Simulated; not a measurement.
# MgSe: band structure with PBEsol

Slab: MgSe, a slab with vacuum.

```xyz
8
Lattice="4.2215 0.0000 0.0000 -2.1107 3.6559 0.0000 0.0000 0.0000 26.0542" Properties=species:S:1:pos:R:3 pbc="T T T"
Se    0.0000    2.4373    7.5000
Mg    2.1107    1.2186    8.3291
Se    2.1107    1.2186   10.9084
Mg    0.0000    2.4373   11.7374
Se    0.0000    2.4373   14.3167
Mg    2.1107    1.2186   15.1458
Se    2.1107    1.2186   17.7251
Mg    0.0000    2.4373   18.5542
```

The cell isn't the ideal one: the (0 0 1) slab of MgSe, cut from the database cell, not relaxed.

* Program: an electronic-structure code
* Task: band structure
* Functional: PBEsol
* Potentials or basis: built-in PAW
* Cutoff: 420 eV (not typed: the program's choice for these potentials)
* k mesh: 7 × 7 × 1
* Occupations: fermi-dirac, width 0.05 eV
* Spin: no spin polarisation
* Boundary along the surface normal: dipole_correction
* Path: [["G", "M", "K", "G"]]
* Points for each segment of the path: 10
* Miller: [0, 0, 1]
* Bulk formula: MgSe

The largest force is 0.735 eV/Å. The band gap on the k mesh is none (metal or under the smearing width), the work function of the upper face is 2.91 eV and the work function of the lower face is 6.80 eV. The dipole across the slab is 0.332 e·Å.

Forces in eV/Å, atoms in the order of the input:
```
Se   0.000  0.000  0.201
Mg   0.000  0.000 -0.437
Se   0.000  0.000  0.639
Mg   0.000  0.000 -0.638
Se   0.000  0.000  0.613
Mg   0.000  0.000 -0.701
Se   0.000  0.000  0.735
Mg   0.000  0.000 -0.413
```

Levels at the corners of the path, in eV from the Fermi level:
```csv
point,band 48,band 49,band 50,band 51,band 52,band 53,band 54,band 55,band 56,band 57
Γ,-0.95,-0.95,-0.73,-0.28,0.07,0.07,1.41,1.93,2.93,3.09
M,-2.55,-1.57,-1.51,-0.46,-0.12,0.50,1.31,2.40,3.05,3.39
K,-2.50,-2.42,-1.52,-1.31,-0.04,0.99,2.00,3.08,3.46,4.02
Γ,-0.95,-0.95,-0.73,-0.28,0.07,0.07,1.41,1.93,2.93,3.09
```

Wall time 22 s on 4 threads of Arm Neoverse V1, with other jobs on the host, peak memory 1.3 GiB.

Caveat: the PAW data sets come from PBE, with cores solved anew for the run's functional, which leaves a small shift of forces and pressure.
